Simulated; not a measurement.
SiO2: opening a crack plane

SiO2, P3_121, a = 4.922 Å, c = 5.417 Å. The program: r2SCAN, PAW, 500 eV, Γ-centred 5×5×2 mesh on 18 atoms, Gaussian smearing 0.05 eV; no spin polarisation. One cut on (001) per cell of 18 atoms is opened rigidly by x, between planes of O and Si that stand 0.64 Å apart; y is the energy per area (20.979 Å², 1 eV/Å² = 16.02 J/m²).

```tsv
x (Å)	y (J/m²)
0.00	0.000
0.25	?
0.50	2.047
1.00	5.489
1.50	7.751
2.00	8.383
3.00	8.632
4.50	8.717
6.00	8.748
```

Fit the universal binding curve y = W[1 − (1 + x/l) e^(−x/l)] to the other rows, give the peak stress, and predict the missing value.

Least squares gives W = 8.86 J/m² and l = 0.471 Å. The stress dy/dx peaks at x = l with W/(e l) = 69.2 GPa, for rigid faces. At x = 0.25: x/l = 0.531, y = 0.883 J/m². The run gave 0.614 J/m², so the fit is 0.269 J/m² too high, within the rms miss on the fitted rows (0.270 J/m²): the form describes this series only roughly.

Most of the cost of opening is paid by 2.00 Å, as expected for the loss of short-range, strongly polar covalent Si–O bonds. The fit's misses are systematic: it lies too high at 0.25 and 0.50 Å, too low at 1.50 and 2.00 Å, and too high again in the tail. The computed curve therefore starts softer and then rises more abruptly than the universal form allows.

Geometry probably explains much of this. The separated planes are much closer together than a Si–O bond is long, so bonds between them are strongly tilted. Rigid opening at first turns these bonds more than it stretches them, and the resistance builds up as they swing towards the normal. The mean slope between 0.50 and 1.00 Å already nearly equals the fitted maximum, which suggests that the true peak stress is higher than 69.2 GPa and comes at a larger opening than l. The plateau gives only the summed cost of two chemically unlike faces, one ending in Si and the other in O, not the surface energy of either.

Run times: 10 of the runs behind this (r2SCAN single point; inputs of 18 atoms) took 45 s to 3.5 min of wall time each (median 95 s), on 2 threads of Arm Neoverse N1. Launch command: `dft run input.yaml --threads 2 --pin off --max-ram 5120MiB --backend cpu --events-out ev --progress --plain --runs-dir out`. The hosts were shared, and the program was a development build.
